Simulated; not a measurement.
Crystal: ZrO2.

```xyz
12
Lattice="5.2600 0.0000 0.0000 0.0000 5.0680 0.0000 0.0000 0.0000 5.0770" Properties=species:S:1:pos:R:3 pbc="T T T"
Zr    2.7878    3.7148    1.2692
Zr    2.4722    1.3532    3.8077
Zr    0.1578    1.3532    1.2692
Zr    5.1022    3.7148    3.8077
O     3.8345    2.3465    2.5385
O     1.4255    2.7215    0.0000
O     1.2045    2.7215    2.5385
O     4.0555    2.3465    0.0000
O     4.5289    4.7234    2.0003
O     0.7311    0.3446    4.5388
O     1.8989    0.3446    2.0003
O     3.3611    4.7234    4.5388
```

Measurements of this composition are mostly on another form, of space group No. 14.

- Program: an electronic-structure code
- Task: relaxation of cell and atoms
- Functional: PBE
- Potentials or basis: built-in PAW
- Cutoff: 420 eV (not typed: the program's choice for these potentials)
- k mesh: 5 × 5 × 5
- Occupations: fermi-dirac, width 0.05 eV
- Spin: no spin polarisation

At the start: volume 11.28 Å³/atom.

Question: How do energy, volume and symmetry change on relaxing?

Answer: It ends after 9 steps and the volume is 11.60 Å³/atom (+2.8 %); space group Pca2_1 (No. 29, to 0.05 Å).

Step by step:
| step | energy change (eV) | largest force (eV/Å) | volume (Å³) |
| --- | --- | --- | --- |
| 1 | 0.0000 | 0.2359 | 135.34 |
| 2 | -0.0553 | 0.0956 | 139.59 |
| 3 | -0.0635 | 0.0927 | 138.97 |
| 4 | -0.0630 | 0.0831 | 139.13 |
| 5 | -0.0671 | 0.0343 | 138.79 |
| 6 | -0.0667 | 0.0112 | 139.00 |
| 7 | -0.0851 | 0.0107 | 139.00 |
| 8 | -0.0845 | 0.0070 | 139.18 |
| 9 | -0.0852 | 0.0070 | 139.18 |

Final structure:
```
Zr O
1.0
     5.32371    0.00000    0.00000
     0.00000    5.09803    0.00000
     0.00000    0.00000    5.12801
Zr O
4 8
Direct
  0.53060 0.73420 0.25009
  0.46940 0.26580 0.75009
  0.03060 0.26580 0.25009
  0.96940 0.73420 0.75009
  0.72600 0.46540 0.49851
  0.27400 0.53460 0.99851
  0.22600 0.53460 0.49851
  0.77400 0.46540 0.99851
  0.86443 0.93498 0.39540
  0.13557 0.06502 0.89540
  0.36443 0.06502 0.39540
  0.63557 0.93498 0.89540
```

Caveat: the plane-wave basis is chosen anew once the cell has moved, so the energies of steps on either side of that aren't comparable; the pressure holds a Pulay correction of +0.7 GPa for the finite cutoff.

Cost: the PBE cell relaxation behind this (12 atoms in its input) took 73 s on 4 threads of Intel Xeon at 2.7 GHz, with a peak memory of 0.63 GiB. The command was `dft run input.yaml --threads 4 --pin off --max-ram 11264MiB --backend cpu --events-out ev --progress --plain --runs-dir out`. The host was shared, and the program was a development build.
